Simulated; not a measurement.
ZnCdSe2:

```
Cd Se Zn
1.0
     4.15045    0.00000    0.00000
     0.00000    4.15045    0.00000
     0.00000    0.00000    5.96197
Cd Se Zn
1 2 1
Direct
  0.00000 0.00000 0.00000
  0.50000 0.00000 0.27392
  0.00000 0.50000 0.72608
  0.50000 0.50000 0.50000
```

The cell comes from a database or a generator and needn't be the stable form of this composition.

Program: an electronic-structure code. Alike in all runs: task band structure; potentials or basis all-electron LAPW, scalar-relativistic; no spin polarisation; cell as given; k mesh 7 × 7 × 5; cutoff (eV) 280; smearing fermi-dirac 0.05 eV; basis error allowed 0.002 eV/atom.

Order these runs on this cell by their pressure, lowest first.
A. level PBEsol
B. level PBE
C. level LDA

C (-3.3 GPa), A (-1.2 GPa), B (1.7 GPa).

Timing: 3 timed runs behind this (inputs of 4 atoms) took 45 to 54 s of wall time each, on 2 threads of Intel Xeon at 2.7 GHz. The hosts were shared with other jobs. The program was a development build.
